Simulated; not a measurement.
Crystal: BiClO.

```
Bi Cl O
1.0
     3.88551    0.00000    0.00000
     0.00000    3.88551    0.00000
     0.00000    0.00000    7.34890
Bi Cl O
2 2 2
Cartesian
  0.0000 1.9428 4.9308
  1.9428 0.0000 2.4181
  1.9428 0.0000 6.2671
  0.0000 1.9428 1.0818
  1.9428 1.9428 3.6745
  0.0000 0.0000 3.6745
```

Base run:

* Program: an electronic-structure code
* Functional: PBE0
* Potentials or basis: built-in PAW
* Cutoff: 420 eV (not typed: the program's choice for these potentials)
* k mesh: 6 × 6 × 4
* Occupations: fermi-dirac, width 0.05 eV
* Spin: no spin polarisation

Its results: band gap on the k mesh 4.34 eV, indirect (least direct gap 4.82 eV); pressure 0.4 GPa; largest force 0.249 eV/Å.

**Question.** The run is repeated on the same cell with these changes: functional from PBE0 to HSE06. What comes out?

**Answer.** Band gap on the k mesh 3.65 eV, indirect (least direct gap 4.13 eV); pressure 0.4 GPa; largest force 0.250 eV/Å.

Caveats: spin-orbit coupling is left out, which as a rule narrows the gap of such compounds by several tenths of an eV; the PAW data sets come from PBE, with cores solved anew for the run's functional, which leaves a small shift of forces and pressure; the thresholds are loose for stress.

A k mesh can miss the band edges.

Wall-clock times with 6 atoms in the input: HSE06 band structure, 2.4 min; PBE0 band structure, 3 min. They ran on one NVIDIA H100 GPU, with 2 threads of AMD EPYC 7R13 (Zen 3). This isn't a like-for-like benchmark. The hosts were shared, so the times are rough. The program was a development build.
